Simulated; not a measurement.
This script for a scan of frozen spin spirals of Ni, space group Im-3m with the program through its Python package holds a mistake.

`ni_spiral.py`:
```python
# -*- coding: utf-8 -*-
"""Frozen spin spirals in Ni."""

import dft as az
import numpy as np


def main():
    cell = (
        az.Lattice.of((-1.383715, 1.383715, 1.383715), (1.383715, -1.383715, 1.383715), (1.383715, 1.383715, -1.383715))
        .atom("Ni", (0.0, 0.0, 0.0), moment=1.5, axis=(1, 0, 0))
    )
    model = (
        cell.calculation()
        .functional("PBEsol")
        .occupations("fermi_dirac", width=0.1)
        .basis(25)
        .kpoints(density=2.8)
        .scf(max_iterations=85)
        .spin("noncollinear")
    )
    # q in fractions of the reciprocal vectors; the moments turn in the xy plane
    rows = []
    for q in [0, 0.05, 0.1, 0.2]:
        r = model.spin_spiral(tuple(q * np.eye(3)[2])).run().report
        rows.append((q, r["free_energy_ev"], float(np.linalg.norm(r["site_moments_nc_mub"], axis=1).max()), r["n_kpoints"]))
    rows = [(q, 1000 * (e - rows[0][1]), m, nk) for q, e, m, nk in rows]
    for row in rows:
        print("; ".join(f"{name} = {round(v, 4) if isinstance(v, float) else v}" for name, v in zip(["q", "F - F(q=0) meV", "largest moment muB", "k-points"], row)))


if __name__ == "__main__":
    main()
```

```console
$ python ni_spiral.py
Traceback (most recent call last):
  File "ni_spiral.py", line 33, in <module>
    main()
    ~~~~^^
  File "ni_spiral.py", line 25, in main
    r = model.spin_spiral(tuple(q * np.eye(3)[2])).run().report
        ~~~~~~~~~~~~~~~~~~~~~~~~~~~~~~~~~~~~~~~~~~~~~~^^
  ...
dft.RefusalError: inconsistent input (basis.ecutwfc, kpoints): the smallest per-k basis holds n_pw = 1 plane waves (k-point 0, counted from 0 among those solved) but the deck needs at least 19 band(s) per channel, and no run solves more bands than the smallest per-k basis has plane waves; raise basis.ecutwfc until the smallest per-k basis, which caps the automatic band count, holds at least 19 plane waves
$ echo $?
1
```
(Library frames cut from the traceback.)

Find the fault and give the corrected script.

The fault: a cutoff meant in rydberg is read as eV, so the basis is far too small. The change:

```diff
--- before
+++ after
@@ -16,3 +16,3 @@
         .occupations("fermi_dirac", width=0.1)
-        .basis(25)
+        .basis(31 * az.Ry)
         .kpoints(density=2.8)
```

After the fix:

```console
$ python ni_spiral.py
RunWarning: the starting moments were not kept: the SCF closed with an absolute magnetisation of 1.6e-5 μB, where they sum to 1.5 μB in size (1 site). That is at most 0.1 of that sum. Measured as dr2_m measures the in/out step, that magnetisation stands 6.6e-10 eV from none, at or under the dr2_threshold of 1.0e-7 eV: [...]
q = 0; F - F(q=0) meV = 0.0; largest moment muB = 0.5251; k-points = 35
q = 0.05; F - F(q=0) meV = 1.9967; largest moment muB = 0.4839; k-points = 125
q = 0.1; F - F(q=0) meV = 5.0021; largest moment muB = 0.4042; k-points = 125
q = 0.2; F - F(q=0) meV = 5.3702; largest moment muB = 0.0; k-points = 125
```
(Warnings from the package without file and line, shortened.)

The SCF didn't keep the moments it started from (some shrank, vanished or turned); what is printed is the state reached. The mesh is modest for a metal, so energies can be off by several to tens of meV an atom and pressures by half a GPa or more; differences at equal mesh fare better. This isn't the structure that Ni takes at ambient conditions. Spirals without spin-orbit coupling; moments are free to shrink along the scan. Wall time of the script: 90 s on 1 thread of Arm Neoverse V1, on a shared host, peak memory 0.41 GiB.
